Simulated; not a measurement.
**Zr2Cu: stress in a strained cell**

Zr2Cu is deformed so: equal xx and yy strain of +2 %. What stress and forces result, by LAPW, PAW and all-electron datasets made for the crystal?

Method: DFT LDA, scalar-relativistic.

### 1 Starting point

It takes space group I4/mmm (No. 139, tetragonal). Conventional cell: a = 3.220 Å, b = 3.220 Å, c = 11.183 Å, α = 90.00°, β = 90.00°, γ = 90.00°. Zr (site symmetry 4mm) is surrounded by 4 Cu at 2.90 Å and 8 Zr at 3.04 to 3.22 Å. Around Cu (site symmetry 4/mmm) lie 8 Zr at 2.90 Å and 4 Cu at 3.22 Å.

Coordinates:

```
CELL_PARAMETERS angstrom
-1.61020 1.61020 5.59160
1.61020 -1.61020 5.59160
1.61020 1.61020 -5.59160
ATOMIC_POSITIONS crystal
Zr 0.34000 0.34000 0.00000
Zr 0.66000 0.66000 0.00000
Cu 0.00000 0.00000 0.00000
```

Atoms are numbered in the order of the input: Zr1, Zr2, Cu3.

### 2 The deformed structure

Space group I4/mmm before, I4/mmm after.

### 3 All-electron LAPW

File input.yaml:

```yaml
crystal:
  lattice:
    - [-1.642404, 1.642404, 5.5916]
    - [1.642404, -1.642404, 5.5916]
    - [1.642404, 1.642404, -5.5916]
  atoms:
    - { symbol: Zr, position: [0.34, 0.34, 0.0] }
    - { symbol: Zr, position: [0.66, 0.66, 0.0] }
    - { symbol: Cu, position: [0.0, 0.0, 0.0] }
kpoints:
  mp_grid: { grid: [14, 14, 14] }
  band_path:
    path:
      - [0.0, 0.0, 0.0]
      - [0.0, 0.0, 0.5]
      - [0.25, 0.25, 0.25]
      - [0.0, 0.5, 0.0]
      - [0.0, 0.0, 0.0]
      - [0.5, 0.5, -0.5]
      - [0.2715688904, 0.7284311096, -0.2715688904]
      - [-0.2715688904, 0.2715688904, 0.2715688904]
      - [0.0, 0.0, 0.0]
    npoints: 5
scf:
  occupations: { method: fermi_dirac, width: 0.05 }
hamiltonian:
  xc: lda
  pseudopotentials: { kind: all_electron, lapw: { basis_error: 0.001 } }
output:
  forces: true
  stress: true
  eigenvalues: true
```

On the command line:

```bash
> dft run input.yaml --threads 1 --pin off --max-ram 4096MiB --backend cpu --events-out ev --progress --plain --runs-dir out
```

The log of the run, cut to the lines that bear on the results:

```text
LAPW: plane waves up to 7.369 Å⁻¹, error target 1.0e-3 eV per atom; small_component_spin mean_spin; Cu in spheres of 1.484 Å, 19 of its electrons in bands, Dirac shells []; Zr in spheres of 1.448 Å, 28 of its electrons in bands, Dirac shells []
[...]
Pseudopotentials: kind: all_electron
Pseudopotential: Zr, LAPW, valence charge 28, Koelling and Harmon's equation, gaussian nucleus
Pseudopotential: Cu, LAPW, valence charge 19, Koelling and Harmon's equation, gaussian nucleus
Functional definition: SPW92
[...]
Crystal: 3 atoms, lattice volume = 60.333 Å³
Basis set: ecut = 206.88549040774797 eV, 393 PW (Γ), FFT grids on a1+a3, a2+a3, a3, exchange–correlation at level 2
Bands: 45, of which v1, the nominal top of the filled ones, is band 38 counted from 1 (37 counted from 0)
Symmetry: 16 space group operations
Space group: I4/mmm (ITA 139), of the structure as read, at distance tolerance 3.9e-5 Å
k-points: 244 of 2744
[...]
SCF iter   1: F=—  HF=-240611.271312 eV  |F-HF|=—  |Δ(HF+E_count)|=         —  Δρ=1.07e-1  dr2=2.84e1  ethr=3.78e-2  ⟨swp⟩=2.0  Hψ=65165  notcnv=0
[...]
the basis was enlarged: its passes take 355.6 KiB over the memory plan, 1 of 1 planned eigensolver slots
[...]
SCF iter  14: F=-240606.810848 eV  HF=-240606.810848 eV  |F-HF|=6.81e-9  |Δ(HF+E_count)|=   1.43e-7  Δρ=2.42e-6  dr2=8.93e-9  ethr=5.34e-10  ⟨swp⟩=2.0  Hψ=33239  notcnv=0
[...]
NSCF: frozen V_eff on 41 k-points
SCF converged after 14 iterations
Free energy (F): -240606.810848 eV
[...]
E sigma→0 (E₀):  -240606.803031 eV
Entropy (-TS):   -0.015635 eV (-5.212 meV/atom)
Fermi energy:    15.073447 eV
[...]
--- Forces (eV/Å), atoms counted from 1 ---
  atom   1  Zr    -0.00000000    -0.00000000     0.89459067
  atom   2  Zr     0.00000000    -0.00000000    -0.89459067
  atom   3  Cu    -0.00000000     0.00000000    -0.00000000
[...]
--- Stress (GPa, compression-positive) ---
      -10.128693       0.000000       0.000000
        0.000000     -10.128693       0.000000
        0.000000       0.000000      -8.820282
  P = ⅓ Tr σ = -9.6926 GPa (-96.926 kbar)
--- Band table (eV; the first three rows and the last of 244) ---
[...]
```

Run time: 2.9 min. Hardware: 1 thread of Arm Neoverse V1, shared host; peak memory 1.2 GiB.

Result: pressure -9.69 GPa; no gap; largest force 0.895 eV/Å.

### 4 Frozen-core PAW

File input.yaml:

```yaml
crystal:
  lattice:
    - [-1.642404, 1.642404, 5.5916]
    - [1.642404, -1.642404, 5.5916]
    - [1.642404, 1.642404, -5.5916]
  atoms:
    - { symbol: Zr, position: [0.34, 0.34, 0.0] }
    - { symbol: Zr, position: [0.66, 0.66, 0.0] }
    - { symbol: Cu, position: [0.0, 0.0, 0.0] }
kpoints:
  mp_grid: { grid: [14, 14, 14] }
scf:
  occupations: { method: fermi_dirac, width: 0.05 }
hamiltonian:
  xc: lda
  pseudopotentials: { kind: paw }
output:
  forces: true
  stress: true
  eigenvalues: true
  efg: { contact_densities: true }
  write_density: true
  write_potential: true
  elf: true
  volumetric_format: npy
```

On the command line:

```bash
> dft run input.yaml --threads 1 --pin off --max-ram 4096MiB --backend cpu --events-out ev --progress --plain --runs-dir out
```

The log of the run, cut to the lines that bear on the results:

```text
[...]
Zr: output.efg is read without spin–orbit coupling, which moves field gradients at and beside such atoms by some per cent and up to a factor of two; PAW files take it under magnetization.noncollinear and magnetization.spin_orbit
[...]
Pseudopotentials: kind: paw
Pseudopotential: Zr, paw, valence charge 12, recommended cutoff 420 eV (normal)
Pseudopotential: Cu, paw, valence charge 19, recommended cutoff 420 eV (normal)
Functional definition: SPW92
[...]
Crystal: 3 atoms, lattice volume = 60.333 Å³
Basis set: ecut = 420 eV, 1207 PW (Γ), FFT grids on a1−a2, a2, a1+a3
Bands: 26, of which v1, the nominal top of the filled ones, is band 22 counted from 1 (21 counted from 0)
Symmetry: 16 space group operations
Space group: I4/mmm (ITA 139), of the structure as read, at distance tolerance 3.9e-5 Å
k-points: 244 of 2744
[...]
  atom   2  Zr     0.00000000     0.00000000    -0.89233238
  atom   3  Cu     0.00000000     0.00000000    -0.00000000
[...]
--- Stress (GPa, compression-positive) ---
      -10.143121      -0.000000      -0.000000
       -0.000000     -10.143121      -0.000000
       -0.000000      -0.000000      -8.830966
  P = ⅓ Tr σ = -9.7057 GPa (-97.057 kbar)
--- PAW observables at the nuclei: V_zz in 10²¹ V/m², potentials from the cell's mean, atoms counted from 1 ---
  atom   1  Zr V_zz =    +0.904690   η = 0.0000   by run symmetry: allowed
            electrostatic potential = -5927.900537 V   contact ρ = 488391.406366 e/Å³
  atom   2  Zr V_zz =    +0.904690   η = 0.0000   by run symmetry: allowed
            electrostatic potential = -5927.900537 V   contact ρ = 488391.406366 e/Å³
  atom   3  Cu V_zz =    -3.374355   η = 0.0000   by run symmetry: allowed
            electrostatic potential = -3759.823812 V   contact ρ = 146791.673266 e/Å³
--- Band table (eV; the first three rows and the last of 244) ---
[... band rows left out ...]
[...]
```

Wall time 32 s (1 thread of Arm Neoverse V1, shared host); peak memory 0.58 GiB.

Result: pressure -9.71 GPa; no gap; largest force 0.892 eV/Å; Vzz Zr1 0.90 (η = 0.00), Cu3 -3.37 (η = 0.00) (10²¹ V/m²).

The fields are shown in the conventional cell of this run's space group, carried over from its grid by interpolation.

Density in a lattice plane of the grid's cell (edges 3.28 and 11.18 Å, at 0.000 of the third edge), which holds Zr and Cu.

Ten even steps from '0' (0.10 e/Å³) to '9' (69.88 e/Å³):
```
00000000
00000000
00000000
00000000
00000000
00000000
00000000
00000000
00000000
00000000
00000000
00000000
00000000
00000000
00000000
00000000
00000000
00000000
00000000
92000002
```
Columns run along the first of these edges and rows up along the second, over one cell in 8 and 20 even steps from the bottom left corner. Atoms in the plane (fractional): Zr at (0.00, 0.34), Zr at (0.00, 0.66), Cu at (0.00, 0.00).

ELF in the same plane.

Values, 12 rows by 6 columns:
```
0.18 0.22 0.33 0.29 0.33 0.22
0.54 0.50 0.37 0.30 0.37 0.50
0.34 0.21 0.47 0.81 0.47 0.21
0.06 0.77 0.25 0.30 0.25 0.77
0.61 0.35 0.15 0.29 0.15 0.36
0.22 0.29 0.36 0.34 0.36 0.29
0.61 0.36 0.15 0.29 0.15 0.35
0.06 0.77 0.25 0.30 0.25 0.77
0.34 0.21 0.47 0.81 0.47 0.21
0.54 0.50 0.37 0.30 0.37 0.50
0.18 0.22 0.33 0.29 0.33 0.22
0.93 0.34 0.19 0.34 0.19 0.34
```
Columns run along the first of these edges and rows up along the second, over one cell in 6 and 12 even steps from the bottom left corner. Atoms in the plane (fractional): Zr at (0.00, 0.34), Zr at (0.00, 0.66), Cu at (0.00, 0.00).

Both are smooth fields of the valence electrons: close to the nuclei they are not physical.

The highest ELF values outside the cores: 0.81 between the atoms, 1.9 Å from Zr.

### 5 Datasets made for this crystal

Changes to input.yaml since step 4:

```diff
@@ -15,3 +15,3 @@
   xc: lda
-  pseudopotentials: { kind: paw }
+  pseudopotentials: { kind: all_electron, datasets: crystal }
 output:
@@ -21,5 +21 @@
   efg: { contact_densities: true }
-  write_density: true
-  write_potential: true
-  elf: true
-  volumetric_format: npy
```

On the command line:

```bash
> dft run input.yaml --threads 1 --pin off --max-ram 4096MiB --backend cpu --events-out ev --progress --plain --runs-dir out
```

The log of the run, cut to the lines that bear on the results:

```text
[...]
band count auto-derived: 27 (N_el = 35.0; filled up to band 18; 22 by the electrons, moments and atoms)
Zr: output.efg is read without spin–orbit coupling, which moves field gradients at and beside such atoms by some per cent and up to a factor of two; PAW files take it under magnetization.noncollinear and magnetization.spin_orbit
[...]
Pseudopotentials: kind: all_electron
Pseudopotential: Zr, paw, valence charge 12, recommended cutoff 240 eV (normal), Koelling and Harmon's equation, gaussian nucleus
Pseudopotential: Cu, paw, valence charge 11, recommended cutoff 240 eV (normal), Koelling and Harmon's equation, gaussian nucleus
Functional definition: SPW92
[...]
Crystal: 3 atoms, lattice volume = 60.333 Å³
Basis set: ecut = 240 eV, 503 PW (Γ), FFT grids on a1+a3, a2+a3, a3
Bands: 27, of which v1, the nominal top of the filled ones, is band 18 counted from 1 (17 counted from 0)
[...]
  atom   2  Zr     0.00000000     0.00000000    -0.89450160
  atom   3  Cu    -0.00000000     0.00000000     0.00000000
[...]
--- Stress (GPa, compression-positive) ---
      -10.129709      -0.000000       0.000000
       -0.000000     -10.129709      -0.000000
        0.000000      -0.000000      -8.821298
  P = ⅓ Tr σ = -9.6936 GPa (-96.936 kbar)
--- PAW observables at the nuclei: V_zz in 10²¹ V/m², potentials from the cell's mean, atoms counted from 1 ---
  atom   1  Zr V_zz =    +0.915214   η = 0.0000   by run symmetry: allowed
            electrostatic potential = -5923.822965 V   contact ρ = 488448.189720 e/Å³
  atom   2  Zr V_zz =    +0.915214   η = 0.0000   by run symmetry: allowed
            electrostatic potential = -5923.822965 V   contact ρ = 488448.189720 e/Å³
  atom   3  Cu V_zz =    -3.456564   η = 0.0000   by run symmetry: allowed
            electrostatic potential = -3756.795180 V   contact ρ = 146860.909401 e/Å³
--- Band table (eV; the first three rows and the last of 244) ---
[... band rows left out ...]
[...]
```

Wall time 60 s (1 thread of Arm Neoverse V1, shared host); peak memory 1 GiB.

Result: pressure -9.69 GPa; no gap; largest force 0.895 eV/Å; Vzz Zr1 0.92 (η = 0.00), Cu3 -3.46 (η = 0.00) (10²¹ V/m²).

### 6 Side by side

Stress (GPa, compression positive):

| method | xx | yy | zz | yz | xz | xy |
| --- | --- | --- | --- | --- | --- | --- |
| LAPW | -10.13 | -10.13 | -8.82 | 0.00 | 0.00 | 0.00 |
| PAW | -10.14 | -10.14 | -8.83 | 0.00 | 0.00 | 0.00 |
| crystal datasets | -10.13 | -10.13 | -8.82 | 0.00 | 0.00 | 0.00 |

Forces (eV/Å):

```csv
atom,LAPW x,LAPW y,LAPW z,PAW x,PAW y,PAW z,crystal datasets x,crystal datasets y,crystal datasets z
Zr1,0.000,0.000,0.895,0.000,0.000,0.892,0.000,0.000,0.895
Zr2,0.000,0.000,-0.895,0.000,0.000,-0.892,0.000,0.000,-0.895
Cu3,0.000,0.000,0.000,0.000,0.000,0.000,0.000,0.000,0.000
```

| method | pressure (GPa) | largest force (eV/Å) | Vzz Zr1 (10²¹ V/m²) | Vzz Cu3 (10²¹ V/m²) | SCF cycles, by the record's count |
| --- | --- | --- | --- | --- | --- |
| LAPW | -9.69 | 0.895 | – | – | 14 |
| PAW | -9.71 | 0.892 | 0.90 | -3.37 | 7 |
| crystal datasets | -9.69 | 0.895 | 0.92 | -3.46 | 12 |

### 7 Results

| quantity | value |
| --- | --- |
| pressure | LAPW -9.69, PAW -9.71, crystal datasets -9.69 GPa |
| largest shear or deviatoric stress (LAPW) | 0.87 GPa |

What this shows: The largest part of the stress beyond the pressure is 0.87 GPa in size, in the zz component; the atoms are carried along and not relaxed. No run of the undeformed cell stands beside it, so pressure and stress hold what the given cell had before the change, as far as its symmetry allows. PAW: stress within 0.02 GPa of LAPW, forces within 3 meV/Å. Crystal datasets: stress within 0.01 GPa of LAPW, forces within 1 meV/Å.
